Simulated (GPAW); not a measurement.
ZnO (zincite):

```xyz
4
Lattice="3.2493 0.0000 0.0000 -1.6247 2.8140 0.0000 0.0000 0.0000 5.2057" Properties=species:S:1:pos:R:3 pbc="T T T"
Zn    1.6247    0.9380    0.0000
Zn    0.0000    1.8760    2.6029
O     0.0000    1.8760    4.5759
O     1.6247    0.9380    1.9730
```

```yaml
Program: GPAW 26.7.0
Task: relaxation of cell and atoms
Functional: LDA
Potentials_or_basis: the program's PAW data sets (release 1.2.1) made for this functional
Cutoff: 800 eV
Basis: pw
k_mesh: 6 × 6 × 3
Occupations: fermi-dirac, width 0.05 eV
Spin: no spin polarisation
```

At the start: pressure -8.3 GPa; volume 11.90 Å³/atom.

Where does the relaxation end?

Over 4 steps the energy falls by 18.3 meV/atom and the volume is 11.23 Å³/atom (-5.6 %); space group P6_3mc (No. 186, to 0.05 Å).

The path:
| step | energy change (eV) | largest force (eV/Å) | pressure (GPa) | volume (Å³) |
| --- | --- | --- | --- | --- |
| 1 | 0.0000 | 0.0482 | -8.34 | 47.60 |
| 2 | -0.0156 | 0.0388 | -7.51 | 47.28 |
| 3 | -0.0725 | 0.0563 | 0.62 | 44.72 |
| 4 | -0.0731 | 0.0379 | -0.10 | 44.92 |

Final structure:
```yaml
crystal:
  lattice:
    - [3.18292, 0.00000, 0.00000]
    - [-1.59146, 2.75649, 0.00000]
    - [0.00000, 0.00000, 5.11988]
  atoms:
    - { symbol: Zn, position: [0.66667, 0.33333, 0.99908] }
    - { symbol: Zn, position: [0.33333, 0.66667, 0.49908] }
    - { symbol: O, position: [0.33333, 0.66667, 0.87993] }
    - { symbol: O, position: [0.66667, 0.33333, 0.37993] }
```

Caveat: the k mesh is coarse; the real-space grid changes only in steps as the cell moves.

Timing: the LDA cell relaxation behind this (4 atoms in its input) took 2.1 min on one thread of Arm Neoverse V1. The host was shared with other jobs.
